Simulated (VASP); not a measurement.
A run of VASP 6.6.1:

Contents of INCAR:

```
SYSTEM = LiBr
  ALGO = Normal
  EDIFF = 1E-6
  ENCUT = 450
  GGA = PE
  ISIF = 2
  ISMEAR = 0
  LASPH = .TRUE.
  LCHARG = .FALSE.
  LREAL = .FALSE.
  LWAVE = .FALSE.
  NELM = 60
  PREC = Accurate
  SIGMA = 0.02
```

File KPOINTS:

```
k-points
0
G
  5 5 5
  0 0 0
```

The input POSCAR:

```
LiBr
1.0
    0.0000000000      2.7506500000      2.7506500000
    2.7506500000      0.0000000000      2.7506500000
    2.7506500000      2.7506500000      0.0000000000
Br Li
1 1
Direct
    0.5000000000      0.5000000000      0.5000000000
    0.0000000000      0.0000000000      0.0000000000
```

Potentials or basis: VASP PAW PBE potentials, release 64 (Br_GW, Li_GW).

Run with:

```sh
$ cat potpaw_PBE.64/Br_GW/POTCAR potpaw_PBE.64/Li_GW/POTCAR > POTCAR
$ mpirun -np 1 vasp_std > vasp.out
```

Hardware: 1 thread of Intel(R) Xeon(R) Platinum 8559C (Emerald Rapids), on a shared host.

**Question.** Estimate the wall time of this run.

**Answer.** It took 4.3 s on 1 thread of Intel(R) Xeon(R) Platinum 8559C (Emerald Rapids) (shared host), peak memory 0.14 GiB. Counts: scf iterations 12, k points 10.
